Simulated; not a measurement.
Runs of the program on TlCl. Symmetry: Pm-3m, No. 221, cubic system. Conventional cell: a = 3.834 Å, b = 3.834 Å, c = 3.834 Å, α = 90.00°, β = 90.00°, γ = 90.00°. Tl (site symmetry m-3m) is surrounded by 8 Cl at 3.32 Å. Cl (site symmetry m-3m) has 8 Tl at 3.32 Å as nearest neighbours.

```csv
task,level,spin,cell,k mesh,cutoff (eV),smearing,atoms under strain,points for each segment of the path,gap on the mesh (eV),pressure (GPa)
electric field gradients,r2SCAN,"non-collinear, ferromagnetic start, SOC",as given,5 × 5 × 5,500,gaussian 0.05 eV,-,-,2.89,-0.1
single point,LDA,off,as given,7 × 7 × 7,420,gaussian 0.1 eV,-,-,2.35,-3.2
elastic constants,PBEsol,off,as given,5 × 5 × 5,420,fixed,relaxed,-,2.80,(a)
band structure,LDA,"SOC, no magnetisation",as given,5 × 5 × 5,420,gaussian 0.05 eV,-,14,-,-3.4
band structure,revPBE,off,as given,7 × 7 × 7,420,fermi-dirac 0.05 eV,-,14,-,2.9
band structure,RPBE,off,as given,7 × 7 × 7,420,fermi-dirac 0.05 eV,-,14,-,3.5
band structure,r2SCAN,"SOC, no magnetisation",as given,5 × 5 × 5,500,fermi-dirac 0.05 eV,-,14,-,-0.1
relaxation of cell and atoms,RPBE,off,relaxed,7 × 7 × 7,420,fermi-dirac 0.05 eV,-,-,2.88,0.0
Born charges and dielectric tensor,PBEsol,off,as given,7 × 7 × 7,420,fixed,-,-,2.42,-
elastic constants,LDA,off,as given,5 × 5 × 5,420,fixed,relaxed,-,2.74,-3.2
band structure,PBEsol,"SOC, no magnetisation",as given,5 × 5 × 5,420,fermi-dirac 0.05 eV,-,14,-,(b)
```

Alike in all rows: potentials or basis built-in PAW.

Question: Fill in the values left out.

Answer: (a) -1.4; (b) -1.6.

Caveats: the PAW data sets come from PBE, with cores solved anew for the run's functional, which leaves a small shift of forces and pressure; odd divisions of the mesh miss points on the zone boundary, where band edges often lie, so the gap on the mesh can be too wide (some runs); spin-orbit coupling is left out, which as a rule narrows the gap of such compounds by several tenths of an eV (some runs); spin-orbit coupling is left out, which moves the levels of the heavy elements (some runs); the starting moments weren't kept (some runs); the plane-wave basis is chosen anew once the cell has moved, so the energies of steps on either side of that aren't comparable (some runs).

A k mesh can miss the band edges, and rows without SOC leave out spin-orbit coupling on Tl.

Runs at the PBE level aren't shown here.

Run times: 11 timed runs behind this (inputs of 2 atoms) took 2 to 35 s of wall time each (median 6.5 s), on 2 threads of Intel Xeon at 2.5 GHz (Skylake/Cascade Lake). Of these: LDA single point, 2 s; RPBE band structure, 2.7 s; RPBE cell relaxation, 5.1 s; PBEsol elastic-constant run, 6.5 s; LDA band structure with spin-orbit coupling, 12 s; r2SCAN band structure with spin-orbit coupling, 35 s. Launch command: `dft run input.yaml --threads 2 --pin off --max-ram 5632MiB --backend cpu --events-out ev --progress --plain --runs-dir out`. Each time covers all that its run computed. The hosts were shared, and the program was a development build.
